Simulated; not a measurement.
Crystal: KI.

```
I K
1.0
     0.00000    3.53277    3.53277
     3.53277    0.00000    3.53277
     3.53277    3.53277    0.00000
I K
1 1
Direct
  0.50000 0.50000 0.50000
  0.00000 0.00000 0.00000
```

- Program: an electronic-structure code
- Task: relaxation of cell and atoms
- Functional: RPBE
- Potentials or basis: all-electron LAPW, scalar-relativistic
- Basis error allowed: 0.001 eV/atom
- k mesh: 7 × 7 × 7
- Occupations: fermi-dirac, width 0.05 eV
- Spin: no spin polarisation

At the start: volume 44.09 Å³/atom.

Problem. Where does the relaxation end?

Solution. Over 5 steps the energy falls by 33.7 meV/atom and the volume is 51.06 Å³/atom (+15.8 %); space group Fm-3m (No. 225, to 0.05 Å).

Step by step:
```tsv
step	energy change (eV)	largest force (eV/Å)	volume (Å³)
1	0.0000	0.0000	88.18
2	-0.0425	0.0000	93.30
3	-0.0664	0.0000	100.36
4	-0.0675	0.0000	102.12
5	-0.0675	0.0000	102.12
```

Final structure:
```cif
data_structure
_symmetry_space_group_name_H-M 'P 1'
_symmetry_Int_Tables_number 1
_cell_length_a 5.2466
_cell_length_b 5.2466
_cell_length_c 5.2466
_cell_angle_alpha 60.000
_cell_angle_beta 60.000
_cell_angle_gamma 60.000
_cell_volume 102.12
loop_
_atom_site_label
_atom_site_type_symbol
_atom_site_fract_x
_atom_site_fract_y
_atom_site_fract_z
_atom_site_occupancy
I1 I 0.50000 0.50000 0.50000 1
K1 K 0.00000 0.00000 0.00000 1
```

Caveat: the volume moved by over 15 %.

Run time: the RPBE cell relaxation behind this (2 atoms in its input) took 14 s of wall time on one thread of Arm Neoverse V2, with a peak memory of 0.25 GiB. Command: `dft run input.yaml --threads 1 --pin off --max-ram 3072MiB --backend cpu --events-out ev --progress --plain --runs-dir out`. The host was shared, so the time is rough. The program was a development build.
